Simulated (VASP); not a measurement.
# ErH (Fm-3m) in VASP: equation of state

How stiff is ErH in PBE, and what volume does it want? The cell is scaled to several volumes.

Program: VASP 6.6.1. These are calculated values, not measurements. Logs are shortened: lines on timing, memory, paths and dates and some standing lists are left out, and cuts for length are marked.

**1. The structure**

Symmetry: Fm-3m, No. 225, cubic system. Conventional cell: a = 4.872 Å, b = 4.872 Å, c = 4.872 Å, α = 90.00°, β = 90.00°, γ = 90.00°. Er (site symmetry m-3m) has 6 H at 2.44 Å as nearest neighbours. Around H (site symmetry m-3m) lie 6 Er at 2.44 Å.

The cell comes from a database or a generator and needn't be the stable form of this composition.

**2. Equation of state, PBE, collinear spin, ferromagnetic start, 13.59 Å³/atom (volume scaled by 0.94)**

INCAR

```
PREC = Accurate ; ENCUT = 520
EDIFF = 1E-7 ; ISMEAR = -1
SIGMA = 0.05 ; LREAL = F
LASPH = T ; NELM = 100
ALGO = Normal ; ISIF = 2
LWAVE = F ; LCHARG = F
ISPIN = 2 ; MAGMOM = 3 0
LORBIT = 11 ; LMAXMIX = 6
GGA = PE ; NBANDS = 22
```

KPOINTS

```
Automatic mesh
0
Gamma
  9 9 9
```

POSCAR

```
ErH
1.0
    0.0000000000      2.3861248229      2.3861248229
    2.3861248229      0.0000000000      2.3861248229
    2.3861248229      2.3861248229      0.0000000000
Er H
1 1
Direct
    0.0000000000      0.0000000000      0.0000000000
    0.5000000000      0.5000000000      0.5000000000
```

Potentials or basis: VASP PAW PBE potentials, release 64 (Er, H).

Launch:

```
cat potpaw_PBE.64/Er/POTCAR potpaw_PBE.64/H/POTCAR > POTCAR
mpirun -np 1 vasp_std > vasp.out
```

OUTCAR:

```text
PREC = Accurate
   ENCUT = 520
   EDIFF = 1E-7
   ISMEAR = -1
   LREAL = F
   LASPH = T
   NELM = 100
   ISIF = 2
   ISPIN = 2
   LORBIT = 11
   GGA = PE

 Found     35 irreducible k-points:

 Following reciprocal coordinates:
            Coordinates               Weight
  0.000000  0.000000  0.000000      1.000000
  0.111111  0.000000  0.000000      8.000000
  0.222222  0.000000  0.000000      8.000000
  0.333333  0.000000  0.000000      8.000000
  0.444444  0.000000  0.000000      8.000000
  0.111111  0.111111  0.000000      6.000000
   k-points           NKPTS =     35   k-points in BZ     NKDIM =     35   number of bands    NBANDS=     22
   number of dos      NEDOS =    301   number of ions     NIONS =      2
   total plane-waves  NPLWV =  21952
   dimension x,y,z NGX =    28 NGY =   28 NGZ =   28
   dimension x,y,z NGXF=    56 NGYF=   56 NGZF=   56
   ions per type =               1   1
   NGX,Y,Z   is equivalent  to a cutoff of  13.79, 13.79, 13.79 a.u.
   NGXF,Y,Z  is equivalent  to a cutoff of  27.59, 27.59, 27.59 a.u.
 SYSTEM =  unknown system
   PREC   = accura    normal or accurate (medium, high low for compatibility)
   ISTART =      0    job   : 0-new  1-cont  2-samecut
   ICHARG =      2    charge: 1-file 2-atom 10-const
   ISPIN  =      2    spin polarized calculation?
   LNONCOLLINEAR =      F non collinear calculations
   LSORBIT =      F    spin-orbit coupling
   LASPH  =      T    aspherical Exc in radial PAW
   ENCUT  =  520.0 eV  38.22 Ry    6.18 a.u.   6.27  6.27  6.27*2*pi/ulx,y,z
   NELM   =    100;   NELMIN=  2; NELMDL= -5     # of ELM steps
   EDIFF  = 0.1E-06   stopping-criterion for ELM
   LREAL  =      F    real-space projection
   EDIFFG = 0.1E-05   stopping-criterion for IOM
   NSW    =      0    number of steps for IOM
   IBRION =     -1    ionic relax: 0-MD 1-quasi-New 2-CG
   NFREE  =      0    steps in history (QN), initial steepest desc. (CG)
   ISIF   =      2    stress and relaxation
   ISYM   =      2    0-nonsym 1-usesym 2-fastsym
   POTIM  = 0.5000    time-step for ionic-motion
   TEBEG  =    0.0;   TEEND  =   0.0 temperature during run
   PSTRESS=    0.0 pullay stress
   NELECT =      23.0000    total number of electrons
   NUPDOWN=      -1.0000    fix difference up-down
   EMIN   =  10.00;   EMAX   =-10.00  energy-range for DOS
   EFERMI =   0.00;   METHOD = LEGACY
   ISMEAR =    -1;   SIGMA  =   0.05  broadening in eV -4-tet -1-fermi 0-gaus
   EFERMI_NEDOS =   21; number of points for ismear=-14 and -15
   IALGO  =     38    algorithm
   IMIX   =      4    mixing-type and parameters
     AMIX     =   0.40;   BMIX     =  1.00
     AMIX_MAG =   1.60;   BMIX_MAG =  1.00
  volume/ion in A,a.u.               =      13.59        91.68
  Fermi-wavevector in a.u.,A,eV,Ry     =   1.548630  2.926486 32.630231  2.398254
  Thomas-Fermi vector in A             =   2.653553
   LORBIT       =     11    0 simple, 1 ext, 2 COOP (PROOUT), +10 PAW based schemes
   GGA     = PE    functional components
   LHFCALC =     F    Hartree Fock is set to
   AEXX    =    0.0000 exact exchange contribution
   IVDW    =     0    specifies the selected vdW correction
   LEPSILON=     F    determine dielectric tensor
   LRPA    =     F    only Hartree local field effects (RPA)
 spin polarized calculation
  energy-cutoff  :      520.00
  volume of cell :       27.17
 maximum number of plane-waves:       751
 NGX is ok and might be reduce to    28
   NGX = 13   NGY = 13   NGZ = 13

 number of electron      23.0000000 magnetization       2.4440179

 Free energy of the ion-electron system (eV)
  ---------------------------------------------------
  ext. energy  EPLUGINS =         0.00000000
  ---------------------------------------------------
  free energy    TOTEN  =        -9.09265360 eV

  energy without entropy =       -9.01891349  energy(sigma->0) =       -9.05578354

 E-fermi :   3.4483     XC(G=0): -11.2836

 val. band max:        3.4440625120   @ k =   0.3333   0.2222   0.0000
 cond. band min:       3.4563340380   @ k =   0.3333   0.2222   0.0000
 fundamental gap:      0.0122715261
 Fermi energy:         3.4482978684

 spin component 1

 k-point     1 :       0.0000    0.0000    0.0000
  band No.  band energies     occupation
      1     -45.7825      1.00000
      2     -19.4185      1.00000
      3     -19.4185      1.00000
      4     -19.4185      1.00000
      5      -4.6053      1.00000
      6       0.5896      1.00000
[... 14 lines left out ...]
     21      16.0768      0.00000
     22      16.0768      0.00000
[... 102 lines left out ...]
  band No.  band energies     occupation
      1     -45.7700      1.00000
      2     -19.5459      1.00000
      3     -19.4594      1.00000
      4     -19.4594      1.00000
      5      -4.1496      1.00000
      6       0.6023      1.00000
[... 14 lines left out ...]
     21      16.4790      0.00000
     22      18.9035      0.00000

 [... further k-points ...]

 spin component 2

 k-point     1 :       0.0000    0.0000    0.0000
  band No.  band energies     occupation
      1     -44.7060      1.00000
      2     -18.6449      1.00000
      3     -18.6449      1.00000
      4     -18.6449      1.00000
      5      -4.5668      1.00000
      6       2.9056      0.99998
[... 14 lines left out ...]
     21      16.2281      0.00000
     22      16.2281      0.00000
[... 102 lines left out ...]
  band No.  band energies     occupation
      1     -44.6922      1.00000
      2     -18.7851      1.00000
      3     -18.6892      1.00000
      4     -18.6892      1.00000
      5      -4.0990      1.00000
      6       2.8734      0.99999
[... 14 lines left out ...]
     21      16.6364      0.00000
     22      19.0427      0.00000

 [... further k-points ...]

------------------------ aborting loop because EDIFF is reached ----------------------------------------

  FORCE on cell =-STRESS in cart. coord.  units (eV):
  Direction    XX          YY          ZZ          XY          YZ          ZX
  --------------------------------------------------------------------------------------
  -------------------------------------------------------------------------------------
  Total        0.9513453      0.9513453      0.9513453     -0.0000000      0.0000000      0.0000000
  in kB       56.0969536     56.0969536     56.0969536     -0.0000000      0.0000000      0.0000000
  external PRESSURE =      56.0969536 kB  Pullay stress =       0.0000000 kB

 VOLUME and BASIS-vectors are now :
 -----------------------------------------------------------------------------
  energy-cutoff  :      520.00
  volume of cell :       27.17
      direct lattice vectors                 reciprocal lattice vectors
     0.000000000  2.386124823  2.386124823    -0.209544780  0.209544780  0.209544780
     2.386124823  0.000000000  2.386124823     0.209544780 -0.209544780  0.209544780
     2.386124823  2.386124823  0.000000000     0.209544780  0.209544780 -0.209544780

 POSITION                                       TOTAL-FORCE (eV/Angst)
 -----------------------------------------------------------------------------------
      0.00000      0.00000      0.00000         0.000000      0.000000      0.000000
      2.38612      2.38612      2.38612         0.000000     -0.000000     -0.000000
 -----------------------------------------------------------------------------------
    total drift:                               -0.000000      0.000000      0.000000

  FREE ENERGIE OF THE ION-ELECTRON SYSTEM (eV)
  ---------------------------------------------------
  free  energy   TOTEN  =        -9.0926535976 eV

  energy  without entropy=       -9.0189134888  energy(sigma->0) =       -9.05578354

 total charge

# of ion       s       p       d       f       tot
--------------------------------------------------
    1        2.107   5.770   0.544  11.317  19.737
    2        0.525   0.009   0.000   0.000   0.534
--------------------------------------------------
tot          2.632   5.779   0.544  11.317  20.271

 magnetization (x)

# of ion       s       p       d       f       tot
--------------------------------------------------
    1        0.002  -0.024   0.017   2.464   2.459
    2       -0.002   0.000   0.000   0.000  -0.002
--------------------------------------------------
tot         -0.000  -0.024   0.017   2.464   2.457
```

Wall time 3.6 min (1 thread of AMD EPYC 7R13 (Zen 3), shared host); peak memory 0.17 GiB.

What came out:

```
Free energy                                           : -9.0927 eV
Pressure                                              : 5.6 GPa
Band gap on the k mesh                                : none (metal or under the smearing width)
Net moment                                            : 2.44 μB per cell
Site moments                                          : Er +2.46; H -0.00 μB
Valence electrons inside the program's atomic spheres : Er 19.74; H 0.53
```

Caveat: the magnetic or orbital state may not be the lowest; spin-orbit coupling is left out, which moves the levels of the heavy elements; without U or exact exchange the f levels are misplaced, which can close gaps and shift moments and volumes.

**3. Equation of state, PBE, collinear spin, ferromagnetic start, 13.87 Å³/atom (volume scaled by 0.96)**

INCAR

```
SYSTEM = ErH
PREC = Accurate ; ENCUT = 520
EDIFF = 1E-7 ; ISMEAR = -1
SIGMA = 0.05 ; LREAL = .False.
LASPH = .True. ; NELM = 120
ALGO = Normal ; ISIF = 2
LWAVE = .False. ; LCHARG = .False.
ISPIN = 2 ; MAGMOM = 3 0
LORBIT = 11 ; LMAXMIX = 6
GGA = PE ; NBANDS = 22
```

KPOINTS

```
regular mesh
0
Gamma
  9 9 9
  0 0 0
```

POSCAR

```
ErH
1.0
    0.0000000000      2.4029290725      2.4029290725
    2.4029290725      0.0000000000      2.4029290725
    2.4029290725      2.4029290725      0.0000000000
Er H
1 1
Direct
    0.0000000000      0.0000000000      0.0000000000
    0.5000000000      0.5000000000      0.5000000000
```

Potentials or basis: VASP PAW PBE potentials, release 64 (Er, H).

Launch:

```
cat potpaw_PBE.64/Er/POTCAR potpaw_PBE.64/H/POTCAR > POTCAR
mpirun -np 1 vasp_std > vasp.out
```

It took 3 min on 1 thread of AMD EPYC 7R13 (Zen 3), shared host; peak memory 0.18 GiB.

The run converged. Its results:

```yaml
Free_energy: -9.1107 eV
Pressure: 4.1 GPa
Band_gap_on_the_k_mesh: none (metal or under the smearing width)
Net_moment: 2.44 μB per cell
Site_moments: Er +2.46; H -0.00 μB
Valence_electrons_inside_the_program's_atomic_spheres: Er 19.73; H 0.53
```

Caveat: the magnetic or orbital state may not be the lowest; spin-orbit coupling is left out, which moves the levels of the heavy elements; without U or exact exchange the f levels are misplaced, which can close gaps and shift moments and volumes.

(Continued in part 2 of 2.)
